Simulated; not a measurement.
## SiCl₄ on several surfaces: where does it stick?

Plane-wave DFT, PBE+D3(BJ), scalar-relativistic PAW potentials, cutoff 420 eV, no spin-orbit coupling; no spin polarisation. One SiCl₄ on the relaxed slab of each surface, relaxed from 2 starts; the lowest end is kept. E_ads counts from the clean slab and the free molecule, negative is bound, no zero-point or thermal terms.

| surface | area per molecule (Å²) | slab thickness (Å) |
| --- | --- | --- |
| W (Im-3m)(110), top plane W | 64 | 4.5 |
| TiO₂ (P4_2/mnm)(110), top plane O | 39 | 5.8 |
| InP (F-43m)(110), top plane InP | 49 | 4.2 |

Order the surfaces by binding, and say what becomes of the molecule.

| surface | E_ads (eV) | ends as | lowest atom over the slab (Å) |
| --- | --- | --- | --- |
| W (Im-3m)(110), top plane W | -0.98 | one piece | 2.69 |
| TiO₂ (P4_2/mnm)(110), top plane O | -0.68 | one piece | 1.79 |
| InP (F-43m)(110), top plane InP | -0.49 | one piece | 1.84 |

What does that mean for selective growth or etching at 400 K?

Where it stays in one piece the residence time is τ = 10⁻¹³ s × exp(−E_ads/k_BT): W (Im-3m)(110), top plane W 10^-1 s, TiO₂ (P4_2/mnm)(110), top plane O 10^-4 s, InP (F-43m)(110), top plane InP 10^-7 s. The spread of 0.49 eV between the strongest and the weakest surface is 14 k_BT, which favours W (Im-3m)(110), top plane W. Selectivity in a process also hangs on barriers, coverage, defects and the groups that really cover the surface; few starts were tried, so lower ends can exist.

Spin-orbit coupling, left out, matters for the members with heavy elements. Slabs are thin, meshes coarse (errors of a tenth or two of an eV), and their faces ideal or simply closed, not reconstructed as in a reactor.

Cost: about 320 core-minutes for the runs cited, on AMD EPYC 9R45 (Zen 5), Arm Neoverse V2, Intel Xeon Platinum 8488C (Sapphire Rapids) (shared hosts).